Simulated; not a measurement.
## Checking a converged run of EuAgAs

We look at EuAgAs: an experimental structure (space group P6_3/mmc), with 6 atoms per cell. Source: COD entry 7209306; it may be a high-temperature, high-pressure or metastable form.

The calculation used a development build ahead of 0.2.0, DFT, PBE, PAW, plane waves, scalar-relativistic.

```yaml
crystal:
  lattice:
    - [4.51599969, 0.0, 0.0]
    - [-2.25799984, 3.91097045, 0.0]
    - [0.0, 0.0, 8.107]
  atoms:
    - { symbol: Eu, position: [0.0, 0.0, 0.0], spin: 7.0 }
    - { symbol: Eu, position: [0.0, 0.0, 0.5], spin: -7.0 }
    - { symbol: As, position: [0.33333333, 0.66666667, 0.25] }
    - { symbol: As, position: [0.66666667, 0.33333333, 0.75] }
    - { symbol: Ag, position: [0.33333333, 0.66666667, 0.75] }
    - { symbol: Ag, position: [0.66666667, 0.33333333, 0.25] }
magnetization:
  spin_polarized: true
hamiltonian:
  xc: pbe
  pseudopotentials: { kind: paw }
basis:
  ecutwfc: 420
kpoints:
  mp_grid: { grid: [6, 6, 3] }
scf:
  occupations: { method: gaussian, width: 0.05 }
  lower_state_search: "off"
output:
  forces: true
  stress: true
  write_density: true
  write_potential: true
  elf: true
  volumetric_format: npy
```

The run was started with:
```sh
dft run input.yaml --threads 2 --pin off --max-ram 5120MiB --backend cpu --events-out ev --progress --plain --runs-dir out
```

Wall time and machine: 30 s on 2 threads of Arm Neoverse V1 (shared host), peak memory 0.64 GiB.

The end of the output:

```
SCF converged after 19 iterations
Magnetization: 0.0000 μB (51.0000 up, 51.0000 down)
Absolute magnetization: 14.1415 μB (∫|ρ↑−ρ↓|, with the PAW one-centre terms)
Spin contamination: 6.9987 ħ² per cell (⟨S²⟩ above its minimum at these occupations)
Per-site moments (μB) at R_I (Å): [(6.8259, 1.3622), (-6.8259, 1.3622), (-2.7125e-7, 1.0755), (-2.7125e-7, 1.0755), (-1.4057e-7, 1.0755), (-1.4057e-7, 1.0755)]
Free energy (F): -42431.064458 eV
Harris-Foulkes:  -42431.064458 eV  (|F-HF|=5.19e-9)
Internal energy: -42431.062631 eV  (E = F + TS)
E sigma→0 (E₀):  -42431.063545 eV
Entropy (-TS):   -0.001827 eV (-0.304 meV/atom)
Fermi energy:    13.139240 eV
--- Forces (eV/Å), atoms counted from 1 ---
  atom   1  Eu    -0.00000000    -0.00000000     0.00000000
  atom   2  Eu    -0.00000000    -0.00000000     0.00000000
  atom   3  As    -0.00000000    -0.00000000     0.00000097
  atom   4  As     0.00000000     0.00000000    -0.00000097
  atom   5  Ag    -0.00000000    -0.00000000     0.00000059
  atom   6  Ag     0.00000000     0.00000000    -0.00000059
--- Stress (GPa, compression-positive) ---
        0.914755      -0.000000       0.000000
       -0.000000       0.914755      -0.000000
        0.000000      -0.000000      -0.079801
  P = ⅓ Tr σ = 0.5832 GPa (5.832 kbar)
```

The mesh is too coarse to rank close states of a metal with certainty: differences of some tens of meV/atom may change, at times in sign.

Spin–orbit coupling is left out, so orbital moments of the f shell are missing. A semilocal functional without U tends to delocalise d and f electrons.

Site moments are taken inside atomic spheres and don't add up to the total.

Problem. The run converged. Is this the lowest state of the cell, and if not, what lies lower and how is it reached?

Solution. No, on this mesh. A state 5.8 meV/atom (0.035 eV per cell) lower exists in this cell: ferromagnetic, site moments Eu1 6.83, Eu2 6.83 μB, total 13.98 μB per cell, no gap on the k-mesh. It was reached from: parallel moments, default search for lower states [Eu1 7.00, Eu2 7.00 μB]; the moments in brackets, standard search for lower states [Eu1 7.00, Eu2 7.00 μB]. Only collinear orders within this cell were tried; the true ground state may need a larger cell.
